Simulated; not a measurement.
Mg3Ti:

```
Ti Mg
1.0
     3.06740    0.00000    0.00000
     0.00000    5.04957    0.00000
     0.00000    0.00000    5.47464
Ti Mg
1 3
Direct
  0.50000 0.00000 0.16729
  0.50000 0.50000 0.84596
  0.00000 0.50000 0.32300
  0.00000 0.00000 0.66375
```

The cell comes from a database or a generator and needn't be the stable form of this composition.

```yaml
Program: an electronic-structure code
Task: single point
Functional: PBE
Potentials_or_basis: built-in PAW
Cutoff: "420 eV (not typed: the program's choice for these potentials)"
k_mesh: 9 × 5 × 5
Occupations: fermi-dirac, width 0.05 eV
Spin: no spin polarisation
```

On this cell: pressure -0.4 GPa; largest force 0.038 eV/Å; band gap on the k mesh none (metal or under the smearing width).

The same run follows on a disturbed copy (atoms moved at random, drawn with an rms of 0.05 Å):

```
Ti Mg
1.0
     3.06740    0.00000    0.00000
     0.00000    5.04957    0.00000
     0.00000    0.00000    5.47464
Ti Mg
1 3
Direct
  0.49585 0.00173 0.16662
  0.49476 0.50105 0.84212
  0.99870 0.49358 0.32525
  0.99665 0.99736 0.67113
```

Problem. What does the disturbed cell give?

Solution. The energy (extrapolated to zero smearing) moves by +2.4 meV/atom; pressure -0.4 GPa; largest force 0.185 eV/Å; band gap on the k mesh none (metal or under the smearing width).

Forces in eV/Å, atoms in the order of the input:
```
Ti   0.018 -0.122  0.087
Mg   0.014 -0.038  0.139
Mg  -0.023  0.121 -0.045
Mg  -0.009  0.039 -0.181
```

Stress tensor (GPa, compression positive):
```
-0.16 -0.01 -0.03
-0.01 -1.26  0.05
-0.03  0.05  0.10
```

Run times: of two timed runs behind this (PBE single point; inputs of 4 atoms), the shorter needed 13 s of wall time and the longer 23 s, on 2 threads of Intel Xeon at 2.5 GHz (Skylake/Cascade Lake). Launch command: `dft run input.yaml --threads 2 --pin off --max-ram 5120MiB --backend cpu --events-out ev --progress --plain --runs-dir out`. The hosts were shared with other jobs. The program was a development build.
